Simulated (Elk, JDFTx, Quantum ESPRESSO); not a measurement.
## PbSe: programs and potentials compared

```
Pb Se
1.0
     0.00000    3.06065    3.06065
     3.06065    0.00000    3.06065
     3.06065    3.06065    0.00000
Pb Se
1 1
Direct
  0.00000 0.00000 0.00000
  0.50000 0.50000 0.50000
```

Alike in all runs: task equation of state; functional PBEsol; k mesh 8 × 8 × 8; occupations fermi-dirac, width 0.05 eV; no spin polarisation; no spin-orbit coupling.

```tsv
program and potentials	plane-wave cutoff (eV)	notes	equilibrium volume (Å³/atom)	bulk modulus (GPa)
JDFTx, PseudoDojo-SR-PBEsol-0.4.1-standard with smoothed tails	1170	-	28.40	53.1
Elk, all-electron APW+lo, large basis	-	-	28.41	53.0
Quantum ESPRESSO, PseudoDojo 0.4.1 SR PBEsol standard	1170	-	28.40	53.2
```

The equilibrium volume spans 28.40 (Quantum ESPRESSO, PseudoDojo 0.4.1 SR PBEsol standard) to 28.41 Å³/atom (Elk, all-electron APW+lo, large basis), with all-electron results at 28.41. The bulk modulus spans 53.0 (Elk, all-electron APW+lo, large basis) to 53.2 GPa (Quantum ESPRESSO, PseudoDojo 0.4.1 SR PBEsol standard), with all-electron results at 53.0.

Differences between rows come from potentials, basis sets and numerical settings, since the functional is the same but for its coding. Runs on potential files found faulty are left out.

Wall-clock times with 2 atoms in the input: PBEsol equation of state in Quantum ESPRESSO, 5.3 min on one thread, on Arm Neoverse V2. The times give a sense of scale. The hosts were shared, so the times are rough. The version of Quantum ESPRESSO was 7.5.
